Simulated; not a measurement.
Space group Pm-3m (No. 221). a = 3.062 Å, b = 3.062 Å, c = 3.062 Å, α = 90.00°, β = 90.00°, γ = 90.00°
| atom | site | symmetry | x | y | z |
| --- | --- | --- | --- | --- | --- |
| Ti | 1b | m-3m | 0.5000 | 0.5000 | 0.5000 |
| Os | 1a | m-3m | 0.0000 | 0.0000 | 0.0000 |

Equation of state of this TiOs structure (not necessarily the ground state), with shape and atoms relaxed at each volume where symmetry leaves them free. It has no gap at any of these volumes. Theory: DFT PBEsol, scalar-relativistic, plane waves, PAW.

Plane waves to 420 eV, a k mesh through Γ of 14×14×14 on the computed 2-atom cell and Gaussian smearing (0.10 eV); no spin polarisation.

```json
{"V (Å³/atom)": "12.633", "E − E(largest V) (meV/atom)": "113.84", "P (GPa)": "44.44"}
{"V (Å³/atom)": "13.063", "E − E(largest V) (meV/atom)": "13.48", "P (GPa)": "30.63"}
{"V (Å³/atom)": "13.494", "E − E(largest V) (meV/atom)": "-52.68", "P (GPa)": "18.81"}
{"V (Å³/atom)": "13.925", "E − E(largest V) (meV/atom)": "-89.38", "P (GPa)": "8.67"}
{"V (Å³/atom)": "14.355", "E − E(largest V) (meV/atom)": "-100.77", "P (GPa)": "0.00"}
{"V (Å³/atom)": "14.786", "E − E(largest V) (meV/atom)": "-90.60", "P (GPa)": "-7.39"}
{"V (Å³/atom)": "15.217", "E − E(largest V) (meV/atom)": "-62.06", "P (GPa)": "-13.71"}
{"V (Å³/atom)": "15.791", "E − E(largest V) (meV/atom)": "0.00", "P (GPa)": "-20.69"}
```

Question: Fit a third-order Birch–Murnaghan equation to E(V).

Answer: V0 = 14.36 Å³/atom, B0 = 266 GPa, B0' = 4.2.

Spin-orbit coupling is left out, which matters for the bands of heavy elements.

Wall times with 2 atoms in the input, where recorded: PBEsol single point (4 runs), 3.8 to 5.2 s each on one thread of Arm Neoverse V1; PBEsol cell relaxation, 20 s on one thread of Intel Xeon Platinum 8259CL (Skylake/Cascade Lake). Launch command: `dft run input.yaml --threads 1 --pin off --max-ram 2560MiB --backend cpu --events-out ev --progress --plain --runs-dir out`. This isn't a like-for-like benchmark. The hosts were shared with other jobs. The program was a development build.
